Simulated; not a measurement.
# From band curvature to drive current

Plane-wave DFT, PBE, scalar-relativistic PAW potentials, cutoff 420 eV, no spin-orbit coupling; no spin polarisation. Relaxed crystals whose conduction band edge is a single valley at Γ; masses by central differences along the Cartesian axes of the standard setting. A star marks a structure that wasn't matched here to a measured phase, so it may never have been made and needn't be stable; unstarred phases aren't always the most stable ones.

| crystal | gap (eV) | gap kind | m_x | m_y | m_z (mₑ) |
| --- | --- | --- | --- | --- | --- |
| TiO₂ (P4_2/mnm) | 1.86 | direct | 1.16 | 1.16 | 0.577 |
| InP (F-43m) | 0.44 | direct | 0.039 | 0.039 | 0.039 |
| Si₃N₄ (P6_3/m) | 4.25 | indirect | 1.46 | 1.46 | 0.218 |
| SnO₂ (I4_1/amd)* | 1.32 | indirect | 0.215 | 0.215 | 0.193 |
| Ga₂Se₃ (Cc) | 1.04 | direct | 0.16 | 0.162 | 0.124 |

Question: Take a film 7 nm thick, normal along z, current along x, at 300 K. Work out the injection velocity, the density-of-states capacitance and the confinement shift.

Answer: For a non-degenerate gas v_T = √(2k_BT/πm_x) = 5.38×10⁶ cm/s ÷ √(m_x/mₑ); one valley with both spins has C_Q = e²√(m_x m_y)/πħ² = 66.9 μF/cm² × √(m_x m_y)/mₑ; hard walls lift the first subband by ħ²π²/(2m_z t²) = 376 meV nm² ÷ (t² m_z/mₑ).
| crystal | v_T (10⁷ cm/s) | C_Q (μF/cm²) | shift (meV) |
| --- | --- | --- | --- |
| TiO₂ (P4_2/mnm) | 0.50 | 77.6 | 13 |
| InP (F-43m) | 2.72 | 2.6 | 197 |
| Si₃N₄ (P6_3/m) | 0.45 | 97.7 | 35 |
| SnO₂ (I4_1/amd)* | 1.16 | 14.4 | 40 |
| Ga₂Se₃ (Cc) | 1.34 | 10.8 | 62 |

Question: With a gate oxide of 1 nm equivalent thickness (3.45 μF/cm²), which gives the most current per gate overdrive in the ballistic limit?

Answer: The gate capacitance is the series value C_G = 1/(1/C_ox + 1/C_Q), and the current goes as C_G v_T: InP (F-43m) 1.00, Ga₂Se₃ (Cc) 0.87, SnO₂ (I4_1/amd)* 0.80, TiO₂ (P4_2/mnm) 0.41, Si₃N₄ (P6_3/m) 0.37 (relative). For an isotropic mass C_G v_T peaks where C_Q = C_ox, at about 0.05 mₑ. The lightest mass wins here, since its C_Q of 2.6 μF/cm² costs less than its speed gains. C_Q is the degenerate value and v_T the non-degenerate one; at high drain bias only forward-going states fill, which halves C_Q, while degeneracy raises the velocity, so values within about 10 % of each other aren't ranked. Scattering and the charge centroid are left out, and so are side valleys, which confinement lifts less and can make the lowest. Members with gaps over 3 eV here are hard to dope and contact. In oxides whose conduction band is of d states, electrons tend to self-trap as polarons, and the band mass says little. Where the shift is under 25 meV (TiO₂ (P4_2/mnm)) higher subbands (the second lies three shifts above the first) fill in part at 300 K, so C_Q is larger than given. Where the shift is over a third of the gap (InP (F-43m)) the band isn't parabolic that far up, so the true shift is smaller and the mass larger. Semilocal functionals give gaps too small and so, as a rule, masses too light.

Cost: about 24 core-minutes for the runs cited, on Arm Neoverse V2, Arm Neoverse V1, Intel Xeon Processor @ 2.50GHz (Skylake/Cascade Lake) and other processors (shared hosts).